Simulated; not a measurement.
A run of the program:

File input:

```
crystal:
  lattice:
    - [0.0, 2.648456, 2.648456]
    - [2.648456, 0.0, 2.648456]
    - [2.648456, 2.648456, 0.0]
  atoms:
    - { symbol: As, position: [0.0, 0.0, 0.0] }
    - { symbol: Al, position: [0.5, 0.5, 0.5] }
hamiltonian:
  xc:
    exchange: hjs_pbesol
    correlation: pbesol
    exx: { coeff: 0.25, omega: 0.207 }
  pseudopotentials: { kind: paw }
kpoints:
  mp_grid: { grid: [5, 5, 5] }
  band_path:
    path:
      - [[0.0, 0.0, 0.0], [0.5, 0.0, 0.5], [0.5, 0.25, 0.75], [0.375, 0.375, 0.75], [0.0, 0.0, 0.0], [0.5, 0.5, 0.5], [0.625, 0.25, 0.625], [0.5, 0.25, 0.75], [0.5, 0.5, 0.5], [0.375, 0.375, 0.75]]
      - [[0.625, 0.25, 0.625], [0.5, 0.0, 0.5]]
    npoints: 4
scf:
  occupations: { method: fermi_dirac, width: 0.05 }
  n_extra_bands: 6
output:
  forces: true
  stress: true
  eigenvalues: true
  fatbands: false
```

Hardware: 1 × NVIDIA H100 80GB HBM3 with 2 threads of AMD EPYC 7R13 Processor (Zen 3) (shared host).

Q: Estimate the wall time of this run.

A: Wall time 31 s on 1 × NVIDIA H100 80GB HBM3 with 2 threads of AMD EPYC 7R13 Processor (Zen 3), with other jobs on the host, peak memory 1.7 GiB. Counts: scf iterations 20, plane waves 725, k points 10, bands 15.
